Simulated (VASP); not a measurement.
EuGe3Pt in VASP: convergence with k mesh

Input of the first run (k mesh 2 × 2 × 2); the others differ in this setting and in those tied to it:

File INCAR:

```
PREC = Accurate ; ENCUT = 520
EDIFF = 1E-6 ; ISMEAR = 0
SIGMA = 0.02 ; LREAL = False
LASPH = True ; NELM = 120
ALGO = Normal ; ISIF = 2
LWAVE = False ; LCHARG = False
ISPIN = 2 ; MAGMOM = 0 7 0 0 0
LORBIT = 11 ; LMAXMIX = 6
GGA = CA
```

The input KPOINTS:

```
Automatic mesh
0
Gamma
  2 2 2
```

File POSCAR:

```
EuGe3Pt
1.0
   -2.2316500000      2.2316500000      5.0312500000
    2.2316500000     -2.2316500000      5.0312500000
    2.2316500000      2.2316500000     -5.0312500000
Pt Eu Ge
1 1 3
Direct
    0.6475100000      0.6475100000      0.0000000000
    0.0000000000      0.0000000000      0.0000000000
    0.2568800000      0.7568800000      0.5000000000
    0.7568800000      0.2568800000      0.5000000000
    0.4045000000      0.4045000000      0.0000000000
```

Potentials or basis: VASP PAW PBE potentials, release 64 (Pt, Eu, Ge_d).

The run is started by

```bash
$ cat potpaw_PBE.64/Pt/POTCAR potpaw_PBE.64/Eu/POTCAR potpaw_PBE.64/Ge_d/POTCAR > POTCAR
$ mpirun -np 1 vasp_std > vasp.out
```

Hardware: 1 thread of Intel(R) Xeon(R) 6975P-C (Granite Rapids), with other jobs on the host.

| k mesh | energy less the tightest run, at zero smearing (meV/atom) | pressure (GPa) | largest force (eV/Å) | largest site moment (μB) | SCF cycles | CPU time (s) | peak memory (GiB) |
| --- | --- | --- | --- | --- | --- | --- | --- |
| 2 × 2 × 2 | 29.06 | -5.32 | 1.411 | 6.52 | 21 | 67 | 0.31 |
| 3 × 3 × 3 | -55.12 | -5.10 | 0.223 | 6.55 | 20 | 89 | 0.32 |
| 4 × 4 × 4 | -15.10 | -4.90 | 0.211 | 6.56 | 19 | 130 | 0.33 |
| 5 × 5 × 5 | -3.14 | -4.30 | 0.137 | 6.54 | 19 | 180 | 0.36 |
| 6 × 6 × 6 | 4.48 | -4.28 | 0.177 | 6.54 | 20 | 320 | 0.44 |
| 8 × 8 × 8 | 0.00 | -4.33 | 0.192 | 6.54 | 20 | 610 | 0.59 |

Against the tightest run, the pressure stays within 0.1 GPa from 5 × 5 × 5 on; the largest site moment stays within 0.02 μB from 5 × 5 × 5 on. Not settled before the last step: the energy (to 1 meV/atom), the largest force (to 0.005 eV/Å). Meshes of other sizes hit other points, so gaps and Fermi surfaces needn't settle smoothly. The tightest run that finished is the yardstick and may itself not be fully converged.

Caveat, for the tightest run too: the PAW data sets were made with another functional, which shifts forces and pressure a little; without U or exact exchange the f levels are misplaced, which can close gaps and shift moments and volumes. The state reached can hang on the start; a lower one may exist.
